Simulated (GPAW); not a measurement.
# TaC in GPAW: convergence with plane-wave cutoff (eV)

The system is TaC.

```
Ta C
1.0
     0.00000    2.22300    2.22300
     2.22300    0.00000    2.22300
     2.22300    2.22300    0.00000
Ta C
1 1
Direct
  0.00000 0.00000 0.00000
  0.50000 0.50000 0.50000
```

| Quantity | Value |
| --- | --- |
| Program | GPAW 26.7.0 |
| Task | convergence study |
| Functional | PBE |
| Potentials or basis | GPAW PAW data sets (gpaw-data 1.2.1) |
| Cutoff | 300 eV |
| Basis | pw |
| k mesh | 10 × 10 × 10 |
| Occupations | fermi-dirac, width 0.05 eV |
| Spin | no spin polarisation |

These are the settings of the first run; the series varies plane-wave cutoff (eV), with any setting tied to it.

Hardware: 1 thread of Intel(R) Xeon(R) Platinum 8488C (Sapphire Rapids), on a shared host.

| plane-wave cutoff (eV) | energy less the tightest run, at zero smearing (meV/atom) | pressure (GPa) | SCF cycles | CPU time (s) | peak memory (GiB) |
| --- | --- | --- | --- | --- | --- |
| 300 | 350.09 | -9.29 | 9 | 6.1 | 0.13 |
| 350 | 145.00 | -1.29 | 9 | 6.3 | 0.13 |
| 400 | 54.89 | 3.67 | 9 | 7 | 0.14 |
| 500 | 13.42 | 7.02 | 9 | 11 | 0.15 |
| 600 | 10.34 | 7.44 | 9 | 12 | 0.15 |
| 700 | 8.65 | 7.32 | 9 | 11 | 0.16 |
| 800 | 5.92 | 7.25 | 9 | 17 | 0.17 |
| 1000 | 1.54 | 7.32 | 9 | 20 | 0.19 |
| 1200 | 0.00 | 7.41 | 9 | 31 | 0.21 |

Against the tightest run, the pressure stays within 0.1 GPa from 1000 on. Not settled before the last step: the energy (to 1 meV/atom). The tightest run that finished is the yardstick and may itself not be fully converged.

Spin-orbit coupling is left out, which matters for the levels of Ta.
